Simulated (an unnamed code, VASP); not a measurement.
NaHF2: VASP beside the unnamed code

```xyz
4
Lattice="1.7015 0.9824 4.4898 -1.7015 0.9824 4.4898 0.0000 -1.9648 4.4898" Properties=species:S:1:pos:R:3 pbc="T T T"
Na    0.0000    0.0000    0.0000
F     0.0000    0.0000    7.8445
F     0.0000    0.0000    5.6248
H     0.0000    0.0000    6.7347
```

Change from the starting cell: volume scaled by 0.94.

Alike in both runs: task single point; functional PBE; k mesh 9 × 9 × 9; occupations fermi-dirac, width 0.05 eV; no spin polarisation.

|  | VASP | unnamed code |
| --- | --- | --- |
| version | VASP 6.6.1 | unnamed code |
| potentials or method | VASP PAW PBE potentials, release 64 (Na_pv, F, H) | unnamed-code PAW |
| plane-wave cutoff (eV) | 520 | 420 |
| valence electrons in the cell | 22 | 24 |

```csv
,VASP,unnamed code,unnamed code less VASP
gap on the k mesh at the Fermi level (eV),7.18,7.20,+0.021
least direct gap on the mesh (eV),7.29,7.30,+0.011
pressure (GPa),5.9,5.9,+0.07
largest component of the traceless stress (GPa),5.67,5.23,-0.439
rms of the force components (eV/Å),0.371,0.346,-0.0255
```

Atom by atom the forces differ by 0.026 eV/Å (rms over components). The two sets of potentials don't hold the same shells in valence.

Caveats: an odd mesh through Γ misses points on the zone boundary, where band edges often lie (VASP); odd divisions of the mesh miss points on the zone boundary, where band edges often lie, so the gap on the mesh can be too wide (unnamed code); the pressure holds a Pulay correction of +0.6 GPa for the finite cutoff (unnamed code).

How long it took:

- unnamed code: 2.2 s of wall time on 2 threads of an Intel Xeon at 2.7 GHz, started by `dft run input.yaml --threads 2 --pin off --max-ram 5120MiB --backend cpu --events-out ev --progress --plain --runs-dir out`.

Each run was timed once on a shared host, so it is rough. A run may also have computed things that aren't shown. The unnamed code was a development build. These times show the scale of the cost.
